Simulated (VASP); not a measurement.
Crystal: CuCl2.

```xyz
3
Lattice="4.5206 0.0000 0.0000 0.0000 4.5206 0.0000 0.0000 0.0000 4.3177" Properties=species:S:1:pos:R:3 pbc="T T T"
Cu    0.0000    0.0000    0.0000
Cl    0.0000    2.2603    0.0000
Cl    2.2603    0.0000    0.0000
```

Measurements of this composition are mostly on another form, of space group No. 12.

| Quantity | Value |
| --- | --- |
| Program | VASP 6.6.1 |
| Task | relaxation of cell and atoms |
| Functional | PBEsol |
| Potentials or basis | VASP PAW PBE potentials, release 64 (Cu, Cl) |
| Cutoff | 600 eV |
| k mesh | 6 × 6 × 6 |
| Occupations | fermi-dirac, width 0.05 eV |
| Spin | no spin polarisation |

At the start: pressure -1.4 GPa; volume 29.41 Å³/atom.

Where does the relaxation end?

Over 3 steps the energy falls by 6.5 meV/atom and the volume is 28.58 Å³/atom (-2.8 %); space group P4/mmm (No. 123, to 0.05 Å).

The path:
| step | energy change (eV) | largest force (eV/Å) | pressure (GPa) | volume (Å³) |
| --- | --- | --- | --- | --- |
| 1 | 0.0000 | 0.0000 | -1.38 | 88.24 |
| 2 | -0.0173 | 0.0000 | 0.54 | 85.04 |
| 3 | -0.0195 | 0.0000 | 0.03 | 85.75 |

Final structure:
```
CELL_PARAMETERS angstrom
4.45306 0.00000 0.00000
0.00000 4.45306 0.00000
0.00000 0.00000 4.32430
ATOMIC_POSITIONS crystal
Cu 0.00000 0.00000 0.00000
Cl 0.00000 0.50000 0.00000
Cl 0.50000 0.00000 0.00000
```

Caveat: the PAW data sets were made with another functional, which shifts forces and pressure a little; this functional lacks dispersion, which binds the layers, so the pressure and a relaxed spacing across them are unreliable; an odd number of electrons without spin polarisation forces a metal; a magnetic or distorted state may lie lower; the run has no spin polarisation.

The PBEsol cell relaxation behind this (3 atoms in its input) needed 73 s of wall time on one MPI rank of Intel Xeon 6975P-C (Granite Rapids). Launch command: `mpirun -np 1 vasp_std > vasp.out`. The host was shared with other jobs, which can slow a run.
